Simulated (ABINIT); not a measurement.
# InAs (P6_3mc) in ABINIT: further runs

The runs below take InAs through band structure, with WC, LDA-VWN.

Program: ABINIT 10.8.3 (patched build). These are calculated values, not measurements. Logs are shortened: lines on timing, memory, paths and dates and some standing lists are left out, and cuts for length are marked. The log counts tension as positive stress, the text compression.

## Step 1: The structure

It takes space group P6_3mc (No. 186, hexagonal). The conventional cell has a = 4.311 Å, b = 4.311 Å, c = 7.089 Å, α = 90.00°, β = 90.00°, γ = 120.00°. Around In (site symmetry 3m) lie 4 As at 2.64 to 2.65 Å. Around As (site symmetry 3m) lie 4 In at 2.64 to 2.65 Å.

Measurements of this composition are mostly on another form, of space group No. 216.

## Step 2: Band structure, WC

The input, run.abi:

```
# Datasets: ground state, then fixed potential
ndtset 2

# Pseudopotentials
pp_dirpath "./"
pseudos "In.GGA_PBE-JTH_sp.xml, As.GGA_PBE-JTH_sp.xml"

# Structure
acell 8.1473646477 8.1473646478 13.3958633024
rprim
     1.0000000000     0.0000000000     0.0000000000
    -0.5000000000     0.8660254038     0.0000000000
     0.0000000000     0.0000000000     1.0000000000
ntypat 2
znucl 49 33
natom 4
typat 1 1 2 2
xred
     0.3333333333     0.6666666667     0.0005881400
     0.6666666667     0.3333333333     0.5005881400
     0.3333333333     0.6666666667     0.3749118600
     0.6666666667     0.3333333333     0.8749118600

# Plane-wave basis
ecut 15.0
pawecutdg 30.0

# Exchange and correlation
ixc 23

# Bands and occupations
occopt 3
tsmear 0.05 eV

# SCF cycle
nstep 100

# Output
iomode 3
prtwf 0
prteig 0
prtebands 0
enunit 2
prtden1 1

# Dataset 1
kptopt1 1
ngkpt1 7 7 4
nshiftk1 1
shiftk1 0.0 0.0 0.0
nband1 12
tolvrs1 1.0e-9

# Dataset 2: bands along G-M-K-G-A-L-H-A
iscf2 -2
getden2 1
nband2 16
nbdbuf2 2
tolwfr2 1.0e-12
kptopt2 -7
ndivsm2 6
prteig2 1
kptbounds2
     0.0000000000     0.0000000000     0.0000000000
     0.5000000000     0.0000000000     0.0000000000
     0.3333333333     0.3333333333     0.0000000000
     0.0000000000     0.0000000000     0.0000000000
     0.0000000000     0.0000000000     0.5000000000
     0.5000000000     0.0000000000     0.5000000000
     0.3333333333     0.3333333333     0.5000000000
     0.0000000000     0.0000000000     0.5000000000
```

Potentials or basis: JTH PAW PBE v2.0 sp.

Started as:

```console
$ abinit run.abi > log 2>&1
```

run.abo:

```text
.Version 10.8.3 of ABINIT
 DATASET    1 : space group P6_3 m c (#186); Bravais hP (primitive hexag.)
================================================================================
 Values of the parameters that define the memory need for DATASET  1.
     intxc =       0    ionmov =       0      iscf =      17    lmnmax =      13
     lnmax =       5     mgfft =      48  mpssoang =       3    mqgrid =    3303
     natom =       4  nloc_mem =       2    nspden =       1   nspinor =       1
    nsppol =       1      nsym =      12    n1xccc =       1    ntypat =       2
    occopt =       3   xclevel =       2
       mpw =        2150          nfft =       43200          nkpt =          24
 PAW method is used; the additional fine FFT grid is defined by:
   mgfftf=        72    nfftf =    145800
================================================================================
================================================================================

 DATASET    2 : space group P6_3 m c (#186); Bravais hP (primitive hexag.)
================================================================================
 Values of the parameters that define the memory need for DATASET  2.
     intxc =       0    ionmov =       0      iscf =      -2    lmnmax =      13
     lnmax =       5     mgfft =      48  mpssoang =       3    mqgrid =    3303
     natom =       4  nloc_mem =       2    nspden =       1   nspinor =       1
    nsppol =       1      nsym =      12    n1xccc =       1    ntypat =       2
    occopt =       3   xclevel =       2
       mpw =        2162          nfft =       43200          nkpt =          69
 PAW method is used; the additional fine FFT grid is defined by:
   mgfftf=        72    nfftf =    145800
================================================================================
================================================================================

--------------------------------------------------------------------------------
------------- Echo of variables that govern the present computation ------------
--------------------------------------------------------------------------------
 -outvars: echo values of preprocessed input variables --------
            acell      8.1473646477E+00  8.1473646478E+00  1.3395863302E+01 Bohr
              amu      1.14820000E+02  7.49215900E+01
             ecut      1.50000000E+01 Hartree
           enunit           2
           getden1          0
           getden2          1
             iscf1         17
             iscf2         -2
                       outvar_i_n : Printing only first  50 k-points.
              ixc          23
           jdtset        1    2
                       outvar_i_n : Printing only first  50 k-points.
           kptopt1          1
           kptopt2         -7
         kptrlatt        7    0    0      0    7    0      0    0    4
          kptrlen1     5.35834532E+01
          kptrlen2     3.00000000E+01
            natom           4
            nband1         12
            nband2         16
           nbdbuf1          0
           nbdbuf2          2
           ndtset           2
           ndivsm1          0
           ndivsm2          6
            ngfft          30      30      48
          ngfftdg          45      45      72
             nkpt1         24
             nkpt2         69
            nstep         100
             nsym          12
           ntypat           2
           occopt           3
        pawecutdg      3.00000000E+01 Hartree
         pawxcdev           0
        prtebands           0
           prteig1          0
           prteig2          1
            prtwf           0
            rprim      1.0000000000E+00  0.0000000000E+00  0.0000000000E+00
                      -5.0000000000E-01  8.6602540380E-01  0.0000000000E+00
                       0.0000000000E+00  0.0000000000E+00  1.0000000000E+00
           shiftk1     0.00000000E+00  0.00000000E+00  0.00000000E+00
           shiftk2     5.00000000E-01  5.00000000E-01  5.00000000E-01
          spgroup         186
           tolvrs1     1.00000000E-09
           tolvrs2     0.00000000E+00
           tolwfr1     0.00000000E+00
           tolwfr2     1.00000000E-12
           tsmear      1.83746611E-03 Hartree
            typat      1  1  2  2
           useylm           1
                       outvars : Printing only first  50 k-points.
[... 701 lines left out ...]
lattice_angles: [ 90.000,  90.000, 120.000, ] # degrees, (23, 13, 12)
lattice_volume:   7.7007965E+02
convergence: {deltae:  0.000E+00, res2:  0.000E+00, residm:  9.998E-13, diffor:  0.000E+00, }
etotal    :  -1.70801922E+01
entropy   :   0.00000000E+00
fermie    :  -3.05327863E-02
cartesian_stress_tensor: null
pressure_GPa: null
xred      :
- [  3.3333E-01,   6.6667E-01,   5.8814E-04, In]
- [  6.6667E-01,   3.3333E-01,   5.0059E-01, In]
- [  3.3333E-01,   6.6667E-01,   3.7491E-01, As]
- [  6.6667E-01,   3.3333E-01,   8.7491E-01, As]
cartesian_forces: null
force_length_stats: {min: null, max: null, mean: null, }
...

 Integrated electronic density in atomic spheres:
 ------------------------------------------------
 Atom  Sphere_radius  Integrated_density
    1        2.90115          2.24418838
    2        2.90115          2.24418838
    3        2.10392          2.72131802
    4        2.10392          2.72131802

================================================================================

 ----iterations are completed or convergence reached----

 Mean square residual over all n,k,spin=   51.654E-14; max=  99.984E-14
 reduced coordinates (array xred) for    4 atoms
       0.333333333333      0.666666666667      0.000588140000
       0.666666666667      0.333333333333      0.500588140000
       0.333333333333      0.666666666667      0.374911860000
       0.666666666667      0.333333333333      0.874911860000

 cartesian coordinates (angstrom) at end:
    1     -0.00000000001764     2.48918777604255     0.00416919834819
    2      2.15569984876852     1.24459388802127     3.54856198594458
    3     -0.00000000001764     2.48918777604255     2.65766978513669
    4      2.15569984876852     1.24459388802127     6.20206257273307
 length scales=  8.147364647700  8.147364647800 13.395863302400 bohr
              =  4.311399697555  4.311399697608  7.088785575193 angstroms
 Eigenvalues (hartree) for nkpt=  69  k points:
 kpt#   1, nband= 16, wtk=  1.00000, kpt=  0.0000  0.0000  0.0000 (reduced coord)
  -0.46329   -0.41927   -0.24075   -0.06868   -0.06868   -0.04617   -0.03506   -0.03130
  -0.03130   -0.00904    0.10575    0.10575    0.11675    0.16310    0.16310    0.22660
 kpt#   2, nband= 16, wtk=  1.00000, kpt=  0.0455  0.0000  0.0000 (reduced coord)
  -0.46271   -0.41884   -0.24042   -0.07658   -0.07006   -0.05999   -0.03627   -0.03215
  -0.01836   -0.00133    0.10333    0.10731    0.11836    0.16162    0.16562    0.23116
 kpt#   3, nband= 16, wtk=  1.00000, kpt=  0.0909  0.0000  0.0000 (reduced coord)
  -0.46098   -0.41757   -0.23948   -0.09338   -0.07980   -0.07389   -0.03883   -0.03463
  -0.00237    0.01443    0.09835    0.11171    0.12251    0.15859    0.17289    0.22115
 kpt#   4, nband= 16, wtk=  1.00000, kpt=  0.1364  0.0000  0.0000 (reduced coord)
  -0.45814   -0.41556   -0.23813   -0.11212   -0.10003   -0.07942   -0.04313   -0.03850
   0.01141    0.02926    0.09575    0.11809    0.12634    0.15860    0.18416    0.20509
 kpt#   5, nband= 16, wtk=  1.00000, kpt=  0.1818  0.0000  0.0000 (reduced coord)
  -0.45427   -0.41294   -0.23671   -0.13013   -0.11976   -0.08581   -0.04922   -0.04334
   0.02240    0.03744    0.10001    0.12511    0.12618    0.16675    0.19242    0.19849
 kpt#   6, nband= 16, wtk=  1.00000, kpt=  0.2273  0.0000  0.0000 (reduced coord)
  -0.44947   -0.40994   -0.23579   -0.14662   -0.13772   -0.09236   -0.05693   -0.04860
[... 175 lines left out ...]
 kpt#  65, nband= 16, wtk=  1.00000, kpt=  0.1026  0.1026  0.5000 (reduced coord)
  -0.43733   -0.43733   -0.18126   -0.18126   -0.09276   -0.09276   -0.07043   -0.07043
   0.05729    0.05729    0.09795    0.09795    0.15266    0.15266    0.16673    0.16673
 kpt#  66, nband= 16, wtk=  1.00000, kpt=  0.0769  0.0769  0.5000 (reduced coord)
  -0.44065   -0.44065   -0.17570   -0.17570   -0.08294   -0.08294   -0.06256   -0.06256
   0.04540    0.04540    0.10435    0.10435    0.14744    0.14744    0.15987    0.15987
 kpt#  67, nband= 16, wtk=  1.00000, kpt=  0.0513  0.0513  0.5000 (reduced coord)
  -0.44311   -0.44311   -0.17247   -0.17247   -0.07029   -0.07029   -0.05677   -0.05677
   0.03101    0.03101    0.11359    0.11359    0.13790    0.13790    0.15755    0.15755
 kpt#  68, nband= 16, wtk=  1.00000, kpt=  0.0256  0.0256  0.5000 (reduced coord)
  -0.44462   -0.44462   -0.17090   -0.17090   -0.05793   -0.05793   -0.05327   -0.05327
   0.01751    0.01751    0.12367    0.12367    0.13155    0.13155    0.15279    0.15279
 kpt#  69, nband= 16, wtk=  1.00000, kpt=  0.0000  0.0000  0.5000 (reduced coord)
  -0.44512   -0.44512   -0.17045   -0.17045   -0.05211   -0.05211   -0.05211   -0.05211
   0.01129    0.01129    0.12941    0.12941    0.12941    0.12941    0.14891    0.14891
 Eigenvalues (   eV  ) for nkpt=  69  k points:
 kpt#   1, nband= 16, wtk=  1.00000, kpt=  0.0000  0.0000  0.0000 (reduced coord)
 -12.60668  -11.40880   -6.55121   -1.86878   -1.86878   -1.25637   -0.95402   -0.85180
  -0.85180   -0.24598    2.87755    2.87755    3.17694    4.43823    4.43823    6.16616
 kpt#   2, nband= 16, wtk=  1.00000, kpt=  0.0455  0.0000  0.0000 (reduced coord)
 -12.59089  -11.39711   -6.54216   -2.08380   -1.90644   -1.63237   -0.98684   -0.87484
  -0.49949   -0.03623    2.81185    2.91999    3.22073    4.39779    4.50679    6.29021
 kpt#   3, nband= 16, wtk=  1.00000, kpt=  0.0909  0.0000  0.0000 (reduced coord)
 -12.54386  -11.36274   -6.51661   -2.54102   -2.17138   -2.01076   -1.05662   -0.94230
  -0.06441    0.39270    2.67621    3.03972    3.33374    4.31536    4.70449    6.01772
 kpt#   4, nband= 16, wtk=  1.00000, kpt=  0.1364  0.0000  0.0000 (reduced coord)
 -12.46668  -11.30793   -6.47974   -3.05083   -2.72196   -2.16117   -1.17376   -1.04774
   0.31053    0.79619    2.60557    3.21349    3.43791    4.31563    5.01112    5.58070
 kpt#   5, nband= 16, wtk=  1.00000, kpt=  0.1818  0.0000  0.0000 (reduced coord)
 -12.36129  -11.23664   -6.44123   -3.54112   -3.25883   -2.33504   -1.33929   -1.17928
   0.60965    1.01891    2.72138    3.40429    3.43351    4.53750    5.23589    5.40128
 kpt#   6, nband= 16, wtk=  1.00000, kpt=  0.2273  0.0000  0.0000 (reduced coord)
 -12.23077  -11.15493   -6.41604   -3.98978   -3.74747   -2.51330   -1.54923   -1.32251
[... 176 lines left out ...]
 -11.90041  -11.90041   -4.93223   -4.93223   -2.52405   -2.52405   -1.91663   -1.91663
   1.55882    1.55882    2.66542    2.66542    4.15417    4.15417    4.53694    4.53694
 kpt#  66, nband= 16, wtk=  1.00000, kpt=  0.0769  0.0769  0.5000 (reduced coord)
 -11.99079  -11.99079   -4.78111   -4.78111   -2.25680   -2.25680   -1.70224   -1.70224
   1.23538    1.23538    2.83940    2.83940    4.01204    4.01204    4.35019    4.35019
 kpt#  67, nband= 16, wtk=  1.00000, kpt=  0.0513  0.0513  0.5000 (reduced coord)
 -12.05762  -12.05762   -4.69308   -4.69308   -1.91274   -1.91274   -1.54480   -1.54480
   0.84376    0.84376    3.09088    3.09088    3.75253    3.75253    4.28711    4.28711
 kpt#  68, nband= 16, wtk=  1.00000, kpt=  0.0256  0.0256  0.5000 (reduced coord)
 -12.09859  -12.09859   -4.65050   -4.65050   -1.57631   -1.57631   -1.44962   -1.44962
   0.47654    0.47654    3.36523    3.36523    3.57969    3.57969    4.15776    4.15776
 kpt#  69, nband= 16, wtk=  1.00000, kpt=  0.0000  0.0000  0.5000 (reduced coord)
 -12.11239  -12.11239   -4.63814   -4.63814   -1.41791   -1.41791   -1.41791   -1.41791
   0.30731    0.30731    3.52146    3.52146    3.52146    3.52146    4.05196    4.05196

== END DATASET(S) ==============================================================
================================================================================

 -outvars: echo values of variables after computation  --------
            acell      8.1473646477E+00  8.1473646478E+00  1.3395863302E+01 Bohr
           etotal1    -1.7080192181E+01
            fcart1    -1.3219711353E-28 -7.6324039078E-29  1.9386147718E-04
                       1.3219711353E-28  7.6324039078E-29  1.9386147718E-04
                      -0.0000000000E+00 -0.0000000000E+00 -1.9386147718E-04
                      -0.0000000000E+00 -0.0000000000E+00 -1.9386147718E-04
            rprim      1.0000000000E+00  0.0000000000E+00  0.0000000000E+00
                      -5.0000000000E-01  8.6602540380E-01  0.0000000000E+00
                       0.0000000000E+00  0.0000000000E+00  1.0000000000E+00
           strten1    -2.0220220537E-05 -2.0220220748E-05 -1.6221133551E-05
                       0.0000000000E+00  0.0000000000E+00  2.4682334118E-14
           xangst     -1.7640030922E-11  2.4891877760E+00  4.1691983482E-03
                       2.1556998488E+00  1.2445938880E+00  3.5485619859E+00
                      -1.7640030922E-11  2.4891877760E+00  2.6576697851E+00
                       2.1556998488E+00  1.2445938880E+00  6.2020625727E+00
             xred      3.3333333333E-01  6.6666666667E-01  5.8814000000E-04
                       6.6666666667E-01  3.3333333333E-01  5.0058814000E-01
                       3.3333333333E-01  6.6666666667E-01  3.7491186000E-01
                       6.6666666667E-01  3.3333333333E-01  8.7491186000E-01
 Calculation completed.
```

It took 60 s on 1 thread of Arm Neoverse V1, shared host; peak memory 0.15 GiB.

What came out:

```yaml
Free_energy: -464.7757 eV
Largest_force: 0.010 eV/Å
Band_gap_on_the_k_mesh: none (metal or under the smearing width)
```

Forces on the atoms (eV/Å):
```
In   0.000  0.000  0.010
In   0.000  0.000  0.010
As   0.000  0.000 -0.010
As   0.000  0.000 -0.010
```

Levels at the corners of the path, in eV from the Fermi level:
| point | band 4 | band 5 | band 6 | band 7 | band 8 | band 9 | band 10 | band 11 | band 12 | band 13 |
| --- | --- | --- | --- | --- | --- | --- | --- | --- | --- | --- |
| Γ | -1.04 | -1.04 | -0.43 | -0.12 | -0.02 | -0.02 | 0.58 | 3.71 | 3.71 | 4.01 |
| M | -5.05 | -3.43 | -2.28 | -1.96 | -1.02 | 1.52 | 1.97 | 3.53 | 4.58 | 5.28 |
| K | -5.38 | -3.77 | -2.53 | -2.53 | -2.31 | 2.43 | 4.03 | 4.03 | 5.82 | 5.82 |
| Γ | -1.04 | -1.04 | -0.43 | -0.12 | -0.02 | -0.02 | 0.58 | 3.71 | 3.71 | 4.01 |
| A | -3.81 | -0.59 | -0.59 | -0.59 | -0.59 | 1.14 | 1.14 | 4.35 | 4.35 | 4.35 |
| L | -5.73 | -1.85 | -1.85 | -1.74 | -1.74 | 1.29 | 1.29 | 3.05 | 3.05 | 6.42 |
| H | -5.71 | -3.18 | -3.18 | -1.46 | -1.46 | 2.02 | 2.02 | 4.49 | 4.49 | 5.46 |
| A | -3.81 | -0.59 | -0.59 | -0.59 | -0.59 | 1.14 | 1.14 | 4.35 | 4.35 | 4.35 |

Caveat: the cutoff is too short for stress, so the log's stress isn't used; the PAW data sets were made with another functional, which shifts forces and pressure a little; spin-orbit coupling is left out, which moves the levels of the heavy elements; this set keeps more shells in the core, which shifts pressures and gaps; this crystal is a semiconductor, whose small gap the functional closes, so the metal is an error of the method; the atomic spheres overlap.

## Step 3: Band structure, LDA-VWN

run.abi, as its differences from that of step 2:

```diff
@@ -1,9 +1,6 @@
-# Datasets: ground state, then fixed potential
 ndtset 2
 
-# Pseudopotentials
 pp_dirpath "./"
-pseudos "In.GGA_PBE-JTH_sp.xml, As.GGA_PBE-JTH_sp.xml"
+pseudos "In.LDA_PW-JTH_sp.xml, As.LDA_PW-JTH_sp.xml"
 
-# Structure
 acell 8.1473646477 8.1473646478 13.3958633024
@@ -23,3 +20,2 @@
 
-# Plane-wave basis
 ecut 15.0
@@ -27,6 +23,4 @@
 
-# Exchange and correlation
-ixc 23
+ixc -1007
 
-# Bands and occupations
 occopt 3
@@ -34,6 +28,4 @@
 
-# SCF cycle
 nstep 100
 
-# Output
 iomode 3
@@ -44,4 +36,6 @@
 prtden1 1
+prtvha1 1
+prtvclmb1 1
+prtpot1 1
 
-# Dataset 1
 kptopt1 1
@@ -53,3 +47,2 @@
 
-# Dataset 2: bands along G-M-K-G-A-L-H-A
 iscf2 -2
@@ -62,2 +55,3 @@
 prteig2 1
+prtvol2 -3
 kptbounds2
```

Potentials or basis: JTH PAW LDA v2.0 sp.

Started as:

```console
$ abinit run.abi > log 2>&1
```

It took 56 s on 1 thread of Arm Neoverse V1, shared host; peak memory 0.13 GiB.

Results (log left out):

| Quantity | Value |
| --- | --- |
| Free energy | -471.3261 eV |
| Pressure | -1.3 GPa |
| Largest force | 0.004 eV/Å |
| Band gap on the k mesh | none (metal or under the smearing width) |

Forces in eV/Å, atoms in the order of the input:
```
In   0.000  0.000  0.004
In   0.000  0.000  0.004
As   0.000  0.000 -0.004
As   0.000  0.000 -0.004
```

Stress tensor (GPa, compression positive):
```
-1.26  0.00  0.00
 0.00 -1.26  0.00
 0.00  0.00 -1.36
```

Levels at the corners of the path, in eV from the Fermi level:
```csv
point,band 6,band 7,band 8,band 9,band 10,band 11
Γ,-0.54,-0.13,-0.02,-0.02,0.52,3.68
M,-2.28,-1.95,-1.02,1.49,1.91,3.53
K,-2.52,-2.52,-2.30,2.44,3.96,3.96
Γ,-0.54,-0.13,-0.02,-0.02,0.52,3.68
A,-0.59,-0.59,-0.59,1.07,1.07,4.33
L,-1.85,-1.74,-1.74,1.24,1.24,3.05
H,-3.17,-1.46,-1.46,1.98,1.98,4.49
A,-0.59,-0.59,-0.59,1.07,1.07,4.33
```

Caveat: spin-orbit coupling is left out, which moves the levels of the heavy elements; this set keeps more shells in the core, which shifts pressures and gaps; this crystal is a semiconductor, whose small gap the functional closes, so the metal is an error of the method; the atomic spheres overlap.
